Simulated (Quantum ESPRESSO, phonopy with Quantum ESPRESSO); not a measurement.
# AlN (Fm-3m): the LO frequency by hand

Wanted: the LO mode of AlN (Fm-3m) from the TO mode and the field response.

Main program and level: Quantum ESPRESSO 7.5; DFT LDA, scalar-relativistic, plane waves, GBRV ultrasoft pseudopotentials.

## Step 1: The relaxed structure

The structure is cubic, space group Fm-3m (No. 225). Conventional cell: a = 4.018 Å, b = 4.018 Å, c = 4.018 Å, α = 90.00°, β = 90.00°, γ = 90.00°. Nearest to Al lie 6 N at 2.01 Å. Nearest to N lie 6 Al at 2.01 Å. Farther neighbours and most contacts between anions are not listed.

This is the cell after its relaxation at this level of theory, not the database cell from which that began.

## Step 2: What the response run gave

A linear-response run on the relaxed cell, with the response to an electric field; only its zone-centre results are used. Cutoff 45 Ry, k mesh 8×8×8.

Log:

```text
[banners, grids, parts of the stress and lines that vanish by symmetry left out]
Program PHONON v.7.5
     Reading xml data from directory:

[...]
Exchange-correlation= PZ
                           (   1   1   0   0   0   0   0)
[...]
(   3 q-points):
[...]
kinetic-energy cut-off    =      45.0000  Ry
     charge density cut-off    =     270.0000  Ry
     convergence threshold     =      1.0E-18
[...]
Exchange-correlation= PZ
                           (   1   1   0   0   0   0   0)
[...]
q = (   0.0000000   0.0000000   0.0000000 )
     49 Sym.Ops. (with q -> -q+G )
     G cutoff =  394.2089  (   8099 G-vectors)     FFT grid: ( 30, 30, 30)
     G cutoff =  262.8060  (   4477 G-vectors)  smooth grid: ( 24, 24, 24)
     number of k points=    29
[...]
Mode symmetry, O_h (m-3m)  point group:
[...]
Dielectric constant
[...]
End of electric fields calculation
          Dielectric constant in cartesian axis
          (       5.108838887      -0.000000000      -0.000000000 )
          (      -0.000000000       5.108838887       0.000000000 )
          (      -0.000000000       0.000000000       5.108838887 )
          Effective charges (d Force / dE) in cartesian axis without acoustic sum rule applied (asr)
           atom    1  Al    Mean Z*:        2.96004
      Ex  (        2.96004       -0.00000       -0.00000 )
      Ey  (       -0.00000        2.96004       -0.00000 )
      Ez  (        0.00000        0.00000        2.96004 )
           atom    2  N     Mean Z*:       -2.97292
      Ex  (       -2.97292        0.00000        0.00000 )
      Ey  (        0.00000       -2.97292       -0.00000 )
      Ez  (        0.00000       -0.00000       -2.97292 )
          Effective charges Sum: Mean:       -0.01288
[...]
Effective charges (d Force / dE) in cartesian axis with asr applied:
           atom    1  Al    Mean Z*:        2.96648
[...]
atom    2  N     Mean Z*:       -2.96648
[...]
Representation #   1 modes #   1   2   3
[...]
End of self-consistent calculation
     Convergence has been achieved
     Representation #   2 modes #   4   5   6
[...]
End of self-consistent calculation
     Convergence has been achieved
[...]
Dielectric constant in cartesian axis
          (       5.108838887      -0.000000000      -0.000000000 )
          (      -0.000000000       5.108838887       0.000000000 )
          (      -0.000000000       0.000000000       5.108838887 )
          Effective charges (d Force / dE) in cartesian axis without acoustic sum rule applied (asr)
[...]
q = (    0.000000000   0.000000000   0.000000000 )
[...]
freq (    1) =      -0.192352 [THz] =      -6.416169 [cm-1]
     freq (    2) =      -0.192352 [THz] =      -6.416169 [cm-1]
     freq (    3) =      -0.192352 [THz] =      -6.416169 [cm-1]
     freq (    4) =      14.283985 [THz] =     476.462454 [cm-1]
     freq (    5) =      14.283985 [THz] =     476.462454 [cm-1]
     freq (    6) =      14.283985 [THz] =     476.462454 [cm-1]
[...]
Mode symmetry, O_h (m-3m)  point group:
     freq (   1-   3) =         -6.4  [cm-1]   --> T_1u G_15  G_4- I
     freq (   4-   6) =        476.5  [cm-1]   --> T_1u G_15  G_4- I
[...]
Mode symmetry, D_3d (-3m)  point group:
[...]
Representation #   1 mode #   1
[...]
End of self-consistent calculation
     Convergence has been achieved
     Representation #   2 modes #   2   3
[...]
End of self-consistent calculation
     Convergence has been achieved
     Representation #   3 mode #   4
[...]
Convergence has been achieved
     Representation #   4 modes #   5   6
[...]
Convergence has been achieved
[...]
q = (    0.500000000  -0.500000000   0.500000000 )
[...]
freq (    1) =       9.294301 [THz] =     310.024515 [cm-1]
     freq (    2) =       9.294301 [THz] =     310.024515 [cm-1]
     freq (    3) =      13.743651 [THz] =     458.438853 [cm-1]
     freq (    4) =      13.743651 [THz] =     458.438853 [cm-1]
     freq (    5) =      20.560760 [THz] =     685.833134 [cm-1]
     freq (    6) =      22.836033 [THz] =     761.728085 [cm-1]
[...]
Mode symmetry, D_3d (-3m)  point group:
     freq (   1-   2) =        310.0  [cm-1]   --> E_g  L_3
     freq (   3-   4) =        458.4  [cm-1]   --> E_u  L_3'
     freq (   5-   5) =        685.8  [cm-1]   --> A_1g L_1
     freq (   6-   6) =        761.7  [cm-1]   --> A_2u L_2'
[...]
Mode symmetry, D_4h(4/mmm) point group:
[...]
Representation #   1 mode #   1
[...]
Convergence has been achieved
     Representation #   2 mode #   2
[...]
Convergence has been achieved
     Representation #   3 modes #   3   4
[...]
End of self-consistent calculation
     Convergence has been achieved
     Representation #   4 modes #   5   6
[...]
End of self-consistent calculation
     Convergence has been achieved
[...]
q = (    0.000000000  -1.000000000   0.000000000 )
[...]
freq (    1) =       9.967631 [THz] =     332.484367 [cm-1]
     freq (    2) =       9.967631 [THz] =     332.484367 [cm-1]
     freq (    3) =      14.259877 [THz] =     475.658307 [cm-1]
     freq (    4) =      17.370270 [THz] =     579.409836 [cm-1]
     freq (    5) =      17.370270 [THz] =     579.409836 [cm-1]
     freq (    6) =      21.850053 [THz] =     728.839303 [cm-1]
[...]
Mode symmetry, D_4h(4/mmm) point group:
     freq (   1-   2) =        332.5  [cm-1]   --> E_u  X_5' M_5'
     freq (   3-   3) =        475.7  [cm-1]   --> A_2u X_4' M_4'
     freq (   4-   5) =        579.4  [cm-1]   --> E_u  X_5' M_5'
     freq (   6-   6) =        728.8  [cm-1]   --> A_2u X_4' M_4'

   JOB DONE.
```

| quantity | value |
| --- | --- |
| cell volume Ω (Å³) | 16.212 |
| mass of Al (u) | 26.982 |
| mass of N (u) | 14.007 |
| Born charge of Al, raw (e) | 2.960 |
| Born charge of N, raw (e) | -2.973 |
| ε∞ | 5.109 |
| ω(TO) after the sum rule (cm⁻¹) | 476.5 |

## Step 3: The calculation

The charges must sum to zero over the cell; taking off their mean, -0.006 e, leaves Z* = 2.966 e on Al. In the polar mode Al moves against N, so the reduced mass is μ = 26.98 × 14.01 / 40.99 = 9.220 u.

A longitudinal wave builds up a field that adds to the restoring force: ω(LO)² = ω(TO)² + 4π Z*² / (μ Ω ε∞), in Hartree atomic units. With μ = 16808 electron masses and Ω = 109.40 bohr³ the second term is 1.1772e-05 Ha², or 567023 cm⁻² (1 Ha = 219474.6 cm⁻¹).

So ω(LO) = √(227062 + 567023) = 891.1 cm⁻¹, and by the Lyddane-Sachs-Teller relation ε₀ = ε∞ (ω(LO)/ω(TO))² = 17.87.

## Step 4: Check against the program

The analysis program adds the same non-analytic term to the full matrix, here for q along (1 0 0).

Log:

```text
[banner, memory and clock lines left out]
Program DYNMAT v.7.5

     Reading Dynamical Matrix from file x.dyn1
     ...Force constants read
     ...epsilon and Z* read

     Polarizability (A^3 units)
     multiply by 0.422010 for Clausius-Mossotti correction
         5.300738   -0.000000   -0.000000
        -0.000000    5.300738    0.000000
        -0.000000    0.000000    5.300738

     IR activities are in (D/A)^2/amu units

# mode   [cm-1]    [THz]      IR
    1      0.00    0.0000    0.0000
    2      0.00    0.0000    0.0000
    3      0.00    0.0000    0.0000
    4    476.51   14.2856   22.0192
    5    476.51   14.2856   22.0192
    6    891.12   26.7151   22.0192
```

ε₀ comes from the program's run without a direction of q.

| quantity | by hand | program |
| --- | --- | --- |
| ω(LO) (cm⁻¹) | 891.1 | 891.1 |
| ε₀ | 17.87 | 17.87 |

## Step 5: Summary of results

- TO mode: 476.5 cm⁻¹
- LO mode: 891.1 cm⁻¹
- static dielectric constant: 17.87

What this shows: The LO mode of AlN (Fm-3m) lies at 891 cm⁻¹, 415 cm⁻¹ above the TO mode; the formula meets the program within 0.1 cm⁻¹, as it must for a cubic crystal with one polar mode. ω(LO)² − ω(TO)² goes with Z*²/ε∞: an error of 5 % in ε∞ would move the LO mode by 15.3 cm⁻¹, and semilocal functionals tend to overestimate ε∞. These are harmonic values at zero temperature, at the volume of this functional, for the structure held cubic; stability elsewhere in the zone is no part of this calculation.

Wall times in the study that this comes from, which may hold more runs than are used here (LDA, AlN, 2 atoms, k-mesh 8×8×8, cutoff 45 Ry), on shared hosts:

| program | run | q-mesh | hardware | runs | wall time |
| --- | --- | --- | --- | --- | --- |
| Quantum ESPRESSO's pw.x | SCF | – | 2 MPI ranks of Arm Neoverse V2 | 1 | 2 s |
| Quantum ESPRESSO's ph.x | phonons by linear response | 2×2×2 | 2 MPI ranks of Arm Neoverse V2 | 1 | 55 s |
| Quantum ESPRESSO's dynmat.x | zone-centre modes, IR and Raman | – | 1 thread of Arm Neoverse V2 | 2 | 0.48 to 0.5 s each |

Each time is that of one step. Some steps read the files of earlier runs, which need not all be listed here.

[Host names and launcher messages were left out of these logs when they were recorded.]

[Logs are printed without paths, hosts, clocks, repeated set-up lines and the standing remarks that a program may print on its own settings, such as how far it seeks lower states.]

[Hosts, paths, dates, database ids (printed as entryN), source tags and the programs' standing remarks are cut or masked in the printed files.]
